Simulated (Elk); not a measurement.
An Elk run on SnSb with settings drawn from a wide range, so not all are converged; totals and levels move with the basis, and no second program has checked them. Method: DFT, LDA (von Barth-Hedin), all-electron APW+lo, Dirac cores, scalar-relativistic bands in Elk 11.2.3 with local patches. Elk's input is in atomic units.

Command: `OMP_NUM_THREADS=1 elk` The run took 11 s on 1 thread of AMD EPYC 9R45 96-Core Processor (Zen 5) (shared host), peak memory 0.13 GiB.

```
tasks
  0
  110
  115

xctype
  5

rgkmax
  7

gmaxvr
  18

lmaxapw
  8

lmaxo
  8

lmaxi
  4

nrmtscf
  2.5

nempty
  6

epspot
  1e-07

epsengy
  1e-05

maxscl
  100

swidth
  0.0005

stype
  1

lradstp
  4

mixtype
  3

hmaxvr
  4

tforce
  .true.

sppath
  './'

avec
  0.00000000000 5.75313684651 5.75313684651
  5.75313684651 0.00000000000 5.75313684651
  5.75313684651 5.75313684651 0.00000000000

atoms
  2
  'Sn.in'
  1
  0.000000000000 0.000000000000 0.000000000000   0.000 0.000 0.000
  'Sb.in'
  1
  0.500000000000 0.500000000000 0.500000000000   0.000 0.000 0.000

ngridk
  6 6 6
```

Muffin-tin radii in the species files: Sb 2.60, Sn 2.60 bohr.

The geometry is COD entry 9008724, unchecked; take it as a test cell. The listed cell was then made from it by scaling, straining or moving an atom.

Spin–orbit coupling is left out, though it moves levels of the heavy atoms by tenths of an eV or more.

Problem. What does the run give?

Solution. It converged; total energy -12653.5985 Ha, charge error 0.0009 e; sphere charges Sn1 48.13, Sb2 49.02 e; gap none; Sn1 core levels 1s 28956.7, 2s 4367.1, 2p1/2 4081.2, 2p3/2 3850.9, 3s 838.4, 3p1/2 722.0, 3p3/2 680.0, 3d3/2 473.6, 3d5/2 464.9, 4s 128.7 eV below the Fermi level; 16 SCF iterations.
